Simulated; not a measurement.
## Ni: checking an input

We look at Ni: a measured crystal structure (space group Fm-3m), with 1 atom per cell. Source: COD entry 9012973; the sample's temperature and pressure aren't taken into account, and it need not be the stable phase.

The calculation used DFT, PBE, PAW, plane waves, scalar-relativistic.

```yaml
crystal:
  lattice:
    - [0.0, 1.76595, 1.76595]
    - [1.76595, 0.0, 1.76595]
    - [1.76595, 1.76595, 0.0]
  atoms:
    - { symbol: Ni, position: [0.0, 0.0, 0.0], spin: 2.0 }
magnetization:
  spin_polarized: true
hamiltonian:
  xc: pbe
  pseudopotentials: { kind: paw }
basis:
  ecutwfc: 420
kpoints:
  mp_grid: { grid: [14, 14, 14] }
scf:
  occupations: { method: fixed }
  lower_state_search: "off"
  max_iter: 80
output:
  forces: true
  stress: true
```

A small moment in a metal is sensitive to the mesh and the smearing. With one magnetic atom in the cell its copies can only be parallel; orders in a larger cell may lie lower. Only one magnetic start was run, with no search, so the state need not be the lowest.

Command:
```sh
dft run input.yaml --threads 2 --pin off --max-ram 5120MiB --backend cpu --events-out ev --progress --plain --runs-dir out
```

Machine: 2 threads of Intel(R) Xeon(R) Platinum 8259CL CPU @ 2.50GHz (Skylake/Cascade Lake) (shared host).

Problem. Does the program run this input?

Solution. No, it refuses it: inconsistent input (scf.occupations.method, magnetization): a σ = 0 step fill (method: fixed, or a smearing width below the step floor) with no hard lock on the total moment puts the same N_el/2 bands in each spin channel, which gives a total moment of zero, but the starting moments sum to +2.0000 μB; make the starting moments (crystal.atoms[].spin / magnetization.per_species / magnetization.initial_magnetization) sum to zero, or set magnetization.spin_locking.lock_magnetization: hard with an even integer magnetization.initial_magnetization, or use a smearing method with a finite width, such as fermi_dirac

Problem. What has to change?

Solution. The setting at fault is “fixed occupations”: with Fermi–Dirac smearing of 0.1 eV and the automatic number of bands the same cell converges in 10 iterations, spin-polarised, site moments Ni1 0.66 μB, total 0.62 μB per cell, no gap on the k-mesh. Changes that cure it: Fermi–Dirac smearing of 0.1 eV (10 iterations).
